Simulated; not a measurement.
Crystal: YbSe.

```
CELL_PARAMETERS angstrom
0.00000 2.93350 2.93350
2.93350 0.00000 2.93350
2.93350 2.93350 0.00000
ATOMIC_POSITIONS crystal
Yb 0.00000 0.00000 0.00000
Se 0.50000 0.50000 0.50000
```

Base run:

- Program: an electronic-structure code
- Functional: PBEsol
- Potentials or basis: all-electron LAPW, scalar-relativistic
- Cutoff: 248 eV (chosen from the basis error)
- Basis error allowed: 0.001 eV/atom
- k mesh: 8 × 8 × 8
- Occupations: fermi-dirac, width 0.05 eV
- Spin: collinear spin, ferromagnetic start
- Starting moments: [1.0, 0.0] μB

Its results: pressure -3.5 GPa; net moment 0.00 μB per cell.

Problem. After a change of settings the same cell gave: pressure -1.1 GPa; net moment 0.00 μB per cell. Which change was it?
A. potentials or basis from all-electron LAPW, scalar-relativistic to all-electron PAW datasets made for the crystal
B. hubbard terms from none to Yb f U = 2 eV
C. hubbard terms from none to Yb f U = 4 eV
D. potentials or basis from all-electron LAPW, scalar-relativistic to all-electron LAPW, non-relativistic

Solution. C.

Caveats: an open f shell can end in a state above the lowest; the starting moments weren't kept (some runs); the magnetic state may not be the lowest (some runs); U is the effective U less J, on atomic orbitals that reach past the spheres (some runs).

The runs don't all hold the same shells in valence.

Timing: 8 timed runs behind this (inputs of 2 atoms) needed 26 s to 3 min of wall time each (median 84 s), on 2 threads of AMD EPYC 7R43 (Zen 3) or Intel Xeon Platinum 8259CL (Skylake/Cascade Lake). Launch command: `dft run input.yaml --threads 2 --pin off --max-ram 6144MiB --backend cpu --events-out ev --progress --plain --runs-dir out`. The hosts were shared with other jobs. The program was a development build.
